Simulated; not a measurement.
# Ga2Pt: a hydrostatic pressure series

An exercise on one series of results from a longer session: the logs are not shown, and one member is left open.

Method: DFT r2SCAN, scalar-relativistic, plane waves, PAW.

1 further run of the same task is left out (set aside as unsound or not needed).

## The starting structure

The structure is cubic, space group Fm-3m (No. 225). The conventional cell has a = 5.933 Å, b = 5.933 Å, c = 5.933 Å, α = 90.00°, β = 90.00°, γ = 90.00°. Ga (site symmetry -43m) has 4 Pt at 2.57 Å in its first shell of neighbours. Around Pt (site symmetry m-3m) lie 8 Ga at 2.57 Å.

Structure file:

```
Ga Pt
1.0
     0.00000    2.96669    2.96669
     2.96669    0.00000    2.96669
     2.96669    2.96669    0.00000
Ga Pt
2 1
Cartesian
  1.4833 1.4833 1.4833
  4.4500 4.4500 4.4500
  0.0000 0.0000 0.0000
```

It is the result of an earlier relaxation at this level (volume 17.41 Å³/atom; gap on the mesh: none (metal)).

The first run:

Contents of input.yaml:

```yaml
crystal:
  lattice:
    - [0.0, 2.9857008757, 2.9857008757]
    - [2.9857008757, 0.0, 2.9857008757]
    - [2.9857008757, 2.9857008757, 0.0]
  atoms:
    - { symbol: Ga, position: [0.25, 0.25, 0.25] }
    - { symbol: Ga, position: [0.75, 0.75, 0.75] }
    - { symbol: Pt, position: [0.0, 0.0, 0.0] }
basis:
  ecutwfc: 500
kpoints:
  mp_grid: { grid: [12, 12, 12] }
hamiltonian:
  xc: r2scan
scf:
  occupations: { method: gaussian, width: 0.1 }
output:
  forces: true
  stress: true
  eigenvalues: true
  write_density: true
  write_potential: true
  elf: true
  volumetric_format: npy
relax:
  adjacent_minimum: "off"
  f_tol: 0.008
  max_steps: 50
  cell: { stress_tol: 0.08, p_target: -2.0 }
```

Launch:

```bash
dft run input.yaml --threads 1 --pin off --max-ram 2560MiB --backend cpu --events-out ev --progress --plain --runs-dir out
```

Among the steps run: Target pressure -2 GPa; Relaxing at 2 GPa; 5 GPa; Target pressure 10 GPa; Target pressure 20 GPa; Relaxing at 40 GPa.

One table of the session follows, with a row left open; its other results are not shown here.

Lengths are those of the vectors of the cell that was run:

| P (GPa) | V (Å³/atom) | a (Å) | b (Å) | c (Å) | ΔH (eV/atom) |
| --- | --- | --- | --- | --- | --- |
| -2 | 17.68 | 4.217 | 4.217 | 4.217 | -0.219 |
| 0 | 17.41 | 4.196 | 4.196 | 4.196 | 0.000 |
| 2 | ? | ? | ? | ? | ? |
| 5 | 16.83 | 4.149 | 4.149 | 4.149 | 0.534 |
| 10 | 16.34 | 4.108 | 4.108 | 4.108 | 1.051 |
| 20 | 15.57 | 4.042 | 4.042 | 4.042 | 2.045 |
| 40 | 14.45 | 3.943 | 3.943 | 3.943 | 3.917 |

Estimate the missing values for P (GPa) = 2.

Worked estimate for «V (Å³/atom)». A straight line through the neighbours (0, 17.41) and (5, 16.83) gives 17.41 + (16.83 − 17.41) × (2 − 0) / (5 − 0) = 17.18; a parabola fitted to 4 rows on both sides gives 17.17.

As computed: V (Å³/atom): 17.16; a (Å): 4.175; b (Å): 4.175; c (Å): 4.175; ΔH (eV/atom): 0.216. In «V (Å³/atom)» the line misses by +0.02 and the parabola by +0.01.

ΔH is E + PV over the energy at zero pressure; a, b and c are the vectors of the computed cell. 

Limits of these values: Other structures may take over in this range; these runs cannot find them.

Cost: 6 of the runs behind this (inputs of 3 atoms) took 44 to 68 s of wall time each (median 51 s), on one thread of Arm Neoverse V1. The hosts were shared, so the times are rough. The program was a development build.
